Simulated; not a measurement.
Crystal: CoIr.

```
CELL_PARAMETERS angstrom
1.32421 0.76453 4.16478
-1.32421 0.76453 4.16478
0.00000 -1.52907 4.16478
ATOMIC_POSITIONS crystal
Ir 0.50000 0.50000 0.50000
Co 0.00000 0.00000 0.00000
```

The cell comes from a database or a generator and needn't be the stable form of this composition.

| Item | Value |
| --- | --- |
| Program | unnamed code |
| Task | relaxation of cell and atoms |
| Functional | PBE |
| Potentials or basis | built-in PAW |
| Cutoff | 420 eV (not typed: the program's choice for these potentials) |
| k mesh | 12 × 12 × 12 |
| Occupations | fermi-dirac, width 0.05 eV |
| Spin | collinear spin, ferromagnetic start |
| Starting moments | [0.6, 2.0] μB |

At the start: volume 12.65 Å³/atom.

Q: Where does the relaxation end?

A: It ends after 5 steps and the volume is 12.93 Å³/atom (+2.2 %); space group R-3m (No. 166, to 0.05 Å); moment 1.68 μB per cell.

Step by step:
```tsv
step	energy change (eV)	largest force (eV/Å)	volume (Å³)
1	0.0000	0.0000	25.30
2	-0.0084	0.0000	25.99
3	-0.0095	0.0000	25.86
4	-0.0095	0.0000	25.86
5	-0.0100	0.0000	25.86
```

Final structure:
```
Ir Co
1.0
     1.33262    0.76939    4.20371
    -1.33262    0.76939    4.20371
     0.00000   -1.53877    4.20371
Ir Co
1 1
Direct
  0.50000 0.50000 0.50000
  0.00000 0.00000 0.00000
```

Caveat: the plane-wave basis is chosen anew once the cell has moved, so the energies of steps on either side of that aren't comparable.

Cost: the PBE cell relaxation behind this (2 atoms in its input) took 42 s of wall time on 2 threads of Intel Xeon Platinum 8259CL (Skylake/Cascade Lake), with a peak memory of 0.55 GiB. Command: `dft run input.yaml --threads 2 --pin off --max-ram 5632MiB --backend cpu --events-out ev --progress --plain --runs-dir out`. The host was shared with other jobs. The program was a development build.
